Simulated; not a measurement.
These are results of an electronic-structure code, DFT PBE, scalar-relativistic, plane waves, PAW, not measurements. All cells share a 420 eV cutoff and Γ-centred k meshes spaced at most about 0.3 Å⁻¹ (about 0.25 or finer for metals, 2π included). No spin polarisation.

All energies are static (0 K, no zero-point motion).

Problem. Order these relaxed structures of ScTaN2 by energy, lowest first, with the energy over the lowest of them.
A.

```
CELL_PARAMETERS angstrom
3.07232 0.00000 0.00000
-1.53616 2.66071 0.00000
0.00000 0.00000 10.61559
ATOMIC_POSITIONS crystal
Sc 0.00000 0.00000 0.50000
Sc 0.00000 0.00000 0.00000
Ta 0.66667 0.33333 0.75000
Ta 0.33333 0.66667 0.25000
N 0.66667 0.33333 0.12451
N 0.33333 0.66667 0.87549
N 0.33333 0.66667 0.62451
N 0.66667 0.33333 0.37549
```

B.

```
CELL_PARAMETERS angstrom
-2.21221 2.21221 4.44714
2.21221 -2.21221 4.44714
2.21221 2.21221 -4.44714
ATOMIC_POSITIONS crystal
Sc 0.00000 0.00000 0.00000
Sc 0.75000 0.25000 0.50000
Ta 0.25000 0.75000 0.50000
Ta 0.50000 0.50000 0.00000
N 0.75112 0.75112 0.00000
N 0.50112 0.00112 0.50000
N 0.24888 0.24888 0.00000
N 0.99888 0.49888 0.50000
```

C.

```
CELL_PARAMETERS angstrom
1.56336 0.90260 5.17215
-1.56336 0.90260 5.17215
0.00000 -1.80521 5.17215
ATOMIC_POSITIONS crystal
Sc 0.50000 0.50000 0.50000
Ta 0.00000 0.00000 0.00000
N 0.25188 0.25188 0.25188
N 0.74812 0.74812 0.74812
```

Solution. A (0 meV/atom), C (123 meV/atom), B (138 meV/atom). Forms: A P6_3/mmc; C R-3m; B I4_1/amd. Counting N atoms around Sc and Ta (those within 1.25 times the shortest such distance or 1.15 times the sum of covalent radii): A has Sc 6, Ta 6; C has Sc 6, Ta 6; B has Sc 6, Ta 6. Origin: A, reached from a Materials Project cell; B and C, invented.

For metals, differences of a few meV/atom aren't resolved. Spin–orbit coupling, which can matter for Ta, is left out. Cells relaxed within their symmetry can be saddle points. Some structure types and database cells were kept out of the candidates from the start, so a known form may be missing.
